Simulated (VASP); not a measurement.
The system is Li16TeO7 (a cell with a defect).

```
Li Te O
1.0
     0.00000    4.61000    4.61000
     4.61000    0.00000    4.61000
     4.61000    4.61000    0.00000
Li Te O
16 1 7
Direct
  0.12500 0.12500 0.12500
  0.12500 0.12500 0.62500
  0.12500 0.62500 0.12500
  0.12500 0.62500 0.62500
  0.62500 0.12500 0.12500
  0.62500 0.12500 0.62500
  0.62500 0.62500 0.12500
  0.62500 0.62500 0.62500
  0.37500 0.37500 0.37500
  0.37500 0.37500 0.87500
  0.37500 0.87500 0.37500
  0.37500 0.87500 0.87500
  0.87500 0.37500 0.37500
  0.87500 0.37500 0.87500
  0.87500 0.87500 0.37500
  0.87500 0.87500 0.87500
  0.00000 0.00000 0.00000
  0.00000 0.00000 0.50000
  0.00000 0.50000 0.00000
  0.00000 0.50000 0.50000
  0.50000 0.00000 0.00000
  0.50000 0.00000 0.50000
  0.50000 0.50000 0.00000
  0.50000 0.50000 0.50000
```

Base run:

| Property | Result |
| --- | --- |
| Program | VASP 6.6.1 |
| Functional | PBEsol |
| Potentials or basis | VASP PAW PBE potentials, release 64 (Li_sv, Te, O) |
| Cutoff | 520 eV |
| k mesh | 4 × 4 × 4 |
| Occupations | fermi-dirac, width 0.01 eV |
| Spin | no spin polarisation |

Its results: band gap on the k mesh 3.17 eV, direct; largest force 5.705 eV/Å.

Problem. The run is repeated on the same cell with these changes: functional from PBEsol to PBE. What comes out?

Solution. Band gap on the k mesh 3.29 eV, direct; largest force 5.789 eV/Å.

Caveats: spin-orbit coupling is left out, which moves the levels of the heavy elements; the PAW data sets were made with another functional, which shifts forces and pressure a little (some runs).

Run times: of two timed runs behind this (inputs of 24 atoms), the shorter needed 2.6 min of wall time and the longer 3 min, on one MPI rank of Intel Xeon Platinum 8488C (Sapphire Rapids). Launch command: `mpirun -np 1 vasp_std > vasp.out`. The hosts were shared with other jobs, which can slow a run.
